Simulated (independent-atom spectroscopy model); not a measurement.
## Photoelectron survey of Sb₂WO₆

Material: Sb₂WO₆, density 6.838 g/cm³ (from a DFT-relaxed cell). Simulated survey. Each area is atoms × Dirac-Hartree-Slater cross section × dipole angular factor (unpolarised light) × TPP-2M mean free path, with flat transmission and tabulated elemental binding energies, so there are no chemical shifts. The TPP-2M gap parameter is set to 0, which shortens the paths if the solid is an insulator. Listed are full shells bound by more than 14 eV, with kinetic energy above 150 eV and area above 1 % of the strongest (a doublet is listed only if both partners pass the cuts on binding and kinetic energy, and then whole if its stronger partner passes 1 %); Auger lines and the 2s levels of N, O and F are left out, and shallow levels are bands in real solids.

Conditions: photon energy 1486.7 eV, 60° between source and analyser.

```
binding energy (eV)  assignment  relative intensity
               31.4     W 4f7/2                22.9
               32.1    Sb 4d5/2                15.8
               33.3    Sb 4d3/2                11.0
               33.6     W 4f5/2                18.1
               36.8     W 5p3/2                 3.5
               45.3     W 5p1/2                 1.6
               75.6        W 5s                 1.7
               95.6       Sb 4p                24.3
              153.2       Sb 4s                 7.1
              243.5     W 4d5/2                36.7
              255.9     W 4d3/2                25.1
              423.6     W 4p3/2                17.8
              490.4     W 4p1/2                 6.9
              528.2    Sb 3d5/2               100.0
              532.0        O 1s                56.7
              537.5    Sb 3d3/2                68.7
              594.1        W 4s                 5.7
              766.4    Sb 3p3/2                50.9
              812.7    Sb 3p1/2                23.5
              940.0       Sb 3s                14.9
```

Question: How do the shares of the listed intensity compare with the atomic fractions?

Answer: Sb: 61.7 % of the intensity, 22.2 % of the atoms; W: 27.3 % of the intensity, 11.1 % of the atoms; O: 11.1 % of the intensity, 66.7 % of the atoms. Subshell cross sections and mean free paths differ from peak to peak.
